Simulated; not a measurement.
Level of theory: DFT PBE, scalar-relativistic, plane waves, PAW. All cells share a 420 eV cutoff and Γ-centred k meshes spaced at most 0.3 Å⁻¹ (0.19 for metals, 2π included).

All energies are static (0 K, no zero-point motion). The comparison covers the computed candidates alone. For metals, differences of a few meV/atom aren't resolved. Spin–orbit coupling is left out. No run is spin-polarised.

4 distinct structures were compared, and only named types are asked about.

Which is lower for YI₃, the ReO3 or the Cu3Au (L1_2) structure, and by how much?

The ReO3 structure, by 837 meV/atom. It takes 55.0 Å³/atom against 34.3.

Which is lower for YI₃, the Cu3Au (L1_2) or the BiF3 (D0_3) structure, and by how much?

The BiF3 (D0_3) structure, by 271 meV/atom. It takes 32.5 Å³/atom against 34.3.

Which is lower for YI₃, the BiF3 (D0_3) or the ReO3 structure, and by how much?

The ReO3 structure, by 567 meV/atom. It takes 55.0 Å³/atom against 32.5.

Run times: 7 of the runs behind this (PBE cell relaxation; inputs of 2 to 8 atoms) took 13 s to 4.3 min of wall time each (median 75 s), on 1 to 4 threads of various Arm Neoverse and Intel Xeon processors (where recorded). Some hosts were shared, so the times are rough. The program was a development build.
